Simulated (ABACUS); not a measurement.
# AlN (P6_3mc) in ABACUS: single point with MS2

Aim: the single point of AlN with MS2.

Everything below comes from runs of ABACUS 3.10.1. Logs are shortened: lines on timing, memory, paths and dates and some standing lists are left out, and cuts for length are marked.

## (1) The crystal as given

Symmetry: P6_3mc, No. 186, hexagonal system. The conventional cell has a = 3.113 Å, b = 3.113 Å, c = 4.981 Å, α = 90.00°, β = 90.00°, γ = 120.00°. Al (site symmetry 3m) is surrounded by 4 N at 1.89 Å. N (site symmetry 3m) has 4 Al at 1.89 Å as nearest neighbours.

## (2) Single point, MS2

Input file run_abacus.py:

```python
"""ABACUS run from a structure file: ASE reads it, the script writes STRU, KPT and INPUT."""
import re
import subprocess
from ase.io import read
from ase.units import Bohr

atoms = read("AlN.cif")
atoms = atoms[(-atoms.numbers).argsort(kind="stable")]  # ABACUS lists atoms element by element
pseudo = {'Al': 'Al_ONCV_PBE-1.2.upf', 'N': 'N_ONCV_PBE-1.2.upf'}
orbital = {}
magmoms = None
kmesh = [6, 6, 4]
params = {
    'suffix': 'AlN',
    'calculation': 'scf',
    'basis_type': 'pw',
    'pseudo_dir': './',
    'symmetry': 1,
    'dft_functional': 'MGGA_X_MS2+GGA_C_REGTPSS',
    'ecutwfc': 97,
    'pseudo_rcut': 10,
    'nspin': 1,
    'nbands': 26,
    'ks_solver': 'dav',
    'smearing_method': 'fd',
    'smearing_sigma': 0.00367493,
    'scf_thr': 1e-08,
    'scf_nmax': 100,
    'mixing_type': 'broyden',
    'mixing_beta': 0.7,
    'cal_force': 1,
    'cal_stress': 1,
    'mixing_tau': 1,
    'out_chg': 1,
    'out_pot': 2,
    'out_elf': 1,
}

symbols = atoms.get_chemical_symbols()
elements = list(dict.fromkeys(symbols))
lines = ["ATOMIC_SPECIES"] + [f"{e} {atoms.get_masses()[symbols.index(e)]:.4f} {pseudo[e]}" for e in elements]
if orbital:
    lines += ["", "NUMERICAL_ORBITAL"] + [orbital[e] for e in elements]
lines += ["", "LATTICE_CONSTANT", f"{1 / Bohr:.10f}", "", "LATTICE_VECTORS"]
lines += [" ".join(f"{x:.10f}" for x in v) for v in atoms.cell]
lines += ["", "ATOMIC_POSITIONS", "Direct"]
for e in elements:
    lines += ["", e, "0.0", str(symbols.count(e))]
    for i, p in enumerate(atoms.get_scaled_positions(wrap=False)):
        if symbols[i] == e:
            mag = "" if magmoms is None else " mag " + " ".join(str(x) for x in (magmoms[i] if isinstance(magmoms[i], list) else [magmoms[i]]))
            lines.append(" ".join(f"{x:.10f}" for x in p) + " 1 1 1" + mag)
open("STRU", "w").write("\n".join(lines) + "\n")
open("KPT", "w").write("K_POINTS\n0\nGamma\n%d %d %d 0 0 0\n" % tuple(kmesh))
open("INPUT", "w").write("INPUT_PARAMETERS\n" + "".join(f"{k:<20s}{v}\n" for k, v in params.items()))

done = subprocess.run(['mpirun', '-np', '4', 'abacus'])
if done.returncode:
    raise SystemExit(done.returncode)
log = open("OUT.AlN/running_scf.log").read()
print("final energy (eV):", re.findall(r"FINAL_ETOT_IS (\S+)", log))
```

Input file AlN.cif:

```cif
data_AlN
_cell_length_a 3.11300000
_cell_length_b 3.11300000
_cell_length_c 4.98100000
_cell_angle_alpha 90.00000000
_cell_angle_beta 90.00000000
_cell_angle_gamma 120.00000000
_space_group_name_H-M_alt 'P1'
_space_group_name_Hall 'P 1'
_space_group_IT_number 1
loop_
_space_group_symop_operation_xyz
'x,y,z'
loop_
_atom_site_label
_atom_site_type_symbol
_atom_site_symmetry_multiplicity
_atom_site_Wyckoff_symbol
_atom_site_fract_x
_atom_site_fract_y
_atom_site_fract_z
_atom_site_occupancy
Al1 Al 1 a 0.6666666667 0.3333333333 0.5000000000 1
Al2 Al 1 a 0.3333333333 0.6666666667 0.0000000000 1
N1 N 1 a 0.6666666667 0.3333333333 0.8800000000 1
N2 N 1 a 0.3333333333 0.6666666667 0.3800000000 1
```

Potentials or basis: SG15 ONCV 1.2 PBE, plane waves.

The run is started by

```
$ OMP_NUM_THREADS=1 python run_abacus.py > log
```

running log:

```text
ABACUS v3.10.1

               Atomic-orbital Based Ab-initio Computation at UStc

 ------------------------------------------------------------------------------------

 READING GENERAL INFORMATION
                           global_out_dir = OUT.AlN/
                           global_in_card = INPUT
                               pseudo_dir = ./
                              orbital_dir =
                                    DSIZE = 4
                                    GSIZE = 1

 READING UNITCELL INFORMATION
                                    ntype = 2
                  lattice constant (Bohr) = 1.88973
              lattice constant (Angstrom) = 1

 READING ATOM TYPE 1
                               atom label = Al
                      L=0, number of zeta = 1
                      L=1, number of zeta = 1
                      L=2, number of zeta = 1
             number of atom for this type = 2

 READING ATOM TYPE 2
                               atom label = N
                      L=0, number of zeta = 1
                      L=1, number of zeta = 1
                      L=2, number of zeta = 1
             number of atom for this type = 2

                        TOTAL ATOM NUMBER = 4
DIRECT COORDINATES
    atom                   x                   y                   z     mag                  vx                  vy                  vz
taud_Al1            0.6666666667        0.3333333333        0.5000000000  0.0000        0.0000000000        0.0000000000        0.0000000000
taud_Al2            0.3333333333        0.6666666667        0.0000000000  0.0000        0.0000000000        0.0000000000        0.0000000000
taud_N1            0.6666666667        0.3333333333        0.8800000000  0.0000        0.0000000000        0.0000000000        0.0000000000
taud_N2            0.3333333333        0.6666666667        0.3800000000  0.0000        0.0000000000        0.0000000000        0.0000000000

                          Volume (Bohr^3) = 282.099
                             Volume (A^3) = 41.8028

 Lattice vectors: (Cartesian coordinate: in unit of a_0)
               +3.113                  +0                  +0
              -1.5565            +2.69594                  +0
                   +0                  +0              +4.981
 Reciprocal vectors: (Cartesian coordinate: in unit of 2 pi/a_0)
            +0.321234           +0.185464                  -0
                   -0           +0.370929                  -0
                   +0                  -0           +0.200763
 The esolver type has been set to : ksdft_pw

                PAO radial cut off (Bohr) = 10

 Read in pseudopotential file is Al_ONCV_PBE-1.2.upf
                     pseudopotential type = NC
          exchange-correlation functional = PBE
                 nonlocal core correction = 0
                        valence electrons = 11
                                     lmax = 1
[... 175 lines left out ...]
                         number of sticks = 295

 PARALLEL PW FOR WAVE FUNCTIONS
     PROC   COLUMNS(POT)             PW
        1             72           1582
        2             74           1582
        3             75           1581
        4             74           1582
 --------------- sum -------------------
        4            295           6327

 SETUP NONLOCAL PSEUDOPOTENTIALS IN PLANE WAVE BASIS
 Al non-local projectors:
 projector 1 L=0
 projector 2 L=0
 projector 3 L=1
 projector 4 L=1
 N non-local projectors:
 projector 1 L=0
 projector 2 L=0
 projector 3 L=1
 projector 4 L=1
      TOTAL NUMBER OF NONLOCAL PROJECTORS = 32

 Init Non-Local PseudoPotential table :
 Init Non-Local-Pseudopotential done.

                                     npwx = 1156

 -------------------------------------------
 SELF-CONSISTENT
 -------------------------------------------
                                 init_chg = atomic

 PW ALGORITHM --------------- ION=   1  ELEC=   1--------------------------------

 Density error is 0.648877874226
                          Error Threshold = 0.01
----------------------------------------------------------
     Energy           Rydberg                 eV
----------------------------------------------------------
 E_KohnSham     -313.8513367746      -4270.1665050519
 E_Harris       -314.1791417719      -4274.6265208478
 E_Fermi        1.0205517612         13.8853190569
----------------------------------------------------------
[... 99 lines left out ...]
 Density error is 9.01421875257e-11
                          Error Threshold = 2.24657279097e-10
----------------------------------------------------------
     Energy           Rydberg                 eV
----------------------------------------------------------
 E_KohnSham     -314.1238719411      -4273.8745362219
 E_KS(sigma->0) -314.1238719411      -4273.8745362219
 E_Harris       -314.1238920680      -4273.8748100616
 E_band         -64.7482148533       -880.9446573325
 E_one_elec     -168.3634960291      -2290.7028811959
 E_Hartree      76.0760353301        1035.0675617381
 E_xc           -38.7146392275       -526.7396895080
 E_Ewald        -183.1217720146      -2491.4995272562
 E_entropy(-TS) -0.0000000000        -0.0000000000
 E_descf        0.0000000000         0.0000000000
 E_exx          0.0000000000         0.0000000000
 E_Fermi        0.9650747306         13.1305153318
----------------------------------------------------------

 charge density convergence is achieved
 final etot is -4273.8745362 eV
 EFERMI = 13.130515332 eV
The vacuum level is 10.610675484 eV

 STATE ENERGY(eV) AND OCCUPATIONS    NSPIN == 1
 1/21 kpoint (Cartesian) = 0.0000 0.0000 0.0000 (1156 pws)
       1       -91.2925      0.0138889
       2       -91.2911      0.0138889
       3       -50.8833      0.0138889
       4       -50.8684      0.0138889
       5       -50.8571      0.0138889
       6       -50.8571      0.0138889
[... 158 lines left out ...]
      25        29.4937        0.00000
      26        30.3549        0.00000

[... levels at 15 further k points ...]

------------------------------------------------------------------------------------------
 TOTAL-FORCE (eV/Angstrom)
------------------------------------------------------------------------------------------
                       Al1         0.0000000000         0.0000000000        -0.1147004859
                       Al2         0.0000000000         0.0000000000        -0.1147004859
                        N1         0.0000000000         0.0000000000         0.1147004859
                        N2         0.0000000000         0.0000000000         0.1147004859
------------------------------------------------------------------------------------------

----------------------------------------------------------------
 TOTAL-STRESS (KBAR)
----------------------------------------------------------------
      2136.0062102905        -0.0000000000         0.0000000000
         0.0000000000      2136.0062102603        -0.0000000000
         0.0000000000         0.0000000000      2149.3807591835
----------------------------------------------------------------
 TOTAL-PRESSURE: 2140.464393 KBAR

 --------------------------------------------
 !FINAL_ETOT_IS -4273.8745362218623995 eV
 --------------------------------------------
```

INPUT:

```text
INPUT_PARAMETERS
suffix              AlN
calculation         scf
basis_type          pw
pseudo_dir          ./
symmetry            1
dft_functional      MGGA_X_MS2+GGA_C_REGTPSS
ecutwfc             97
pseudo_rcut         10
nspin               1
nbands              26
ks_solver           dav
smearing_method     fd
smearing_sigma      0.00367493
scf_thr             1e-08
scf_nmax            100
mixing_type         broyden
mixing_beta         0.7
cal_force           1
cal_stress          1
mixing_tau          1
out_chg             1
out_pot             2
out_elf             1
```

STRU:

```text
ATOMIC_SPECIES
Al 26.9815 Al_ONCV_PBE-1.2.upf
N 14.0070 N_ONCV_PBE-1.2.upf

LATTICE_CONSTANT
1.8897261258

LATTICE_VECTORS
3.1130000000 0.0000000000 0.0000000000
-1.5565000000 2.6959370820 0.0000000000
0.0000000000 0.0000000000 4.9810000000

ATOMIC_POSITIONS
Direct

Al
0.0
2
0.6666666667 0.3333333333 0.5000000000 1 1 1
0.3333333333 0.6666666667 0.0000000000 1 1 1

N
0.0
2
0.6666666667 0.3333333333 0.8800000000 1 1 1
0.3333333333 0.6666666667 0.3800000000 1 1 1
```

It took 43 s on 4 MPI ranks of Intel Xeon Platinum 8488C (Sapphire Rapids), shared host; peak memory 0.36 GiB.

What came out:

```
Free energy            : -4273.8745 eV
Pressure               : 214.0 GPa
Largest force          : 0.115 eV/Å
Band gap on the k mesh : 5.26 eV, direct
```

Forces in eV/Å, atoms in the order of the input:
```
Al   0.000  0.000 -0.115
Al   0.000  0.000 -0.115
N    0.000  0.000  0.115
N    0.000  0.000  0.115
```

Stress tensor (GPa, compression positive):
```
213.60   0.00   0.00
  0.00 213.60   0.00
  0.00   0.00 214.94
```

Levels at points of the mesh, in eV from the valence-band top:
```tsv
k point	band 12	band 13	band 14	band 15	band 16	band 17	band 18	band 19	band 20	band 21
(0.00, 0.00, 0.00)	-0.87	-0.87	-0.21	-0.21	0.00	5.26	7.89	12.05	12.33	12.33
(0.50, 0.50, 0.00)	-4.32	-3.47	-2.16	-1.82	-0.68	6.42	6.61	9.44	11.66	11.87
(0.00, 0.00, 0.50)	-3.49	-0.55	-0.55	-0.55	-0.55	7.66	7.66	11.68	11.68	12.65
(0.50, 0.50, 0.50)	-5.81	-1.50	-1.50	-1.42	-1.42	6.06	6.06	10.37	10.37	13.65
```

Caveat: the pressure on the cell as given is tens of GPa; the potentials were made for another functional, which shifts forces and pressure. A k mesh can miss the band edges.
